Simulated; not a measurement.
A crystal relaxed with r2SCAN has space group P6_3/mmc (No. 194) and a = 3.348 Å, c = 12.916 Å.

| atom | site | x | y | z |
| --- | --- | --- | --- | --- |
| Xx | 2a | 0.0000 | 0.0000 | 0.5000 |
| Ta | 2b | 0.0000 | 0.0000 | 0.7500 |
| S | 4f | 0.6667 | 0.3333 | 0.6283 |

With r2SCAN the valence top lies at Γ and the conduction bottom at K–Γ (0.48 of the way from K), 0.86 eV higher; the smallest vertical gap, at Γ–M (0.17 of the way from Γ), is 1.76 eV. The HSE06 gap is indirect, 1.14 eV (Γ to K–Γ (0.48 of the way from K)), below the direct gap of 2.13 eV at Γ–M (0.20 of the way from Γ). Meshes: r2SCAN 12×12×2, HSE06 6×6×2. r2SCAN's ε∞ is 13.2 along x and y, 6.3 along z.

Q: Which element is Xx?
A. Au
B. Li
C. H
D. K

A: B. Xx is Li: LiTaS2 (P6_3/mmc) from a database structure. Li has 6 S at 2.55 Å; Ta has 6 S at 2.49 Å; S has 3 Ta at 2.49 Å and 3 Li at 2.55 Å.

Calculated for a static, non-magnetic cell.

Spin-orbit coupling is left out, which matters wherever the heavy atoms make up the band edges.

Where an edge lies off the special points, it is a point of the mesh or the k point where a search put PBE's edge or least direct gap, reused for the other functionals, whose own edges may lie a little apart.

The meshes of the hybrids are coarse, so their gaps aren't converged to the digits shown.

Cost: 7 timed runs behind this (inputs of 8 atoms) needed 3.2 to 99 s of wall time each (median 18 s), on 4 threads of Intel Xeon Platinum 8488C (Sapphire Rapids). For example: PBE band structure, 3.2 s; r2SCAN single point, 4.2 s; PBE relaxation, 6.7 s; r2SCAN relaxation, 18 s; HSE06 single point, 68 s. The times give a sense of scale, and aren't a controlled comparison. The hosts were shared, and the program was a development build.
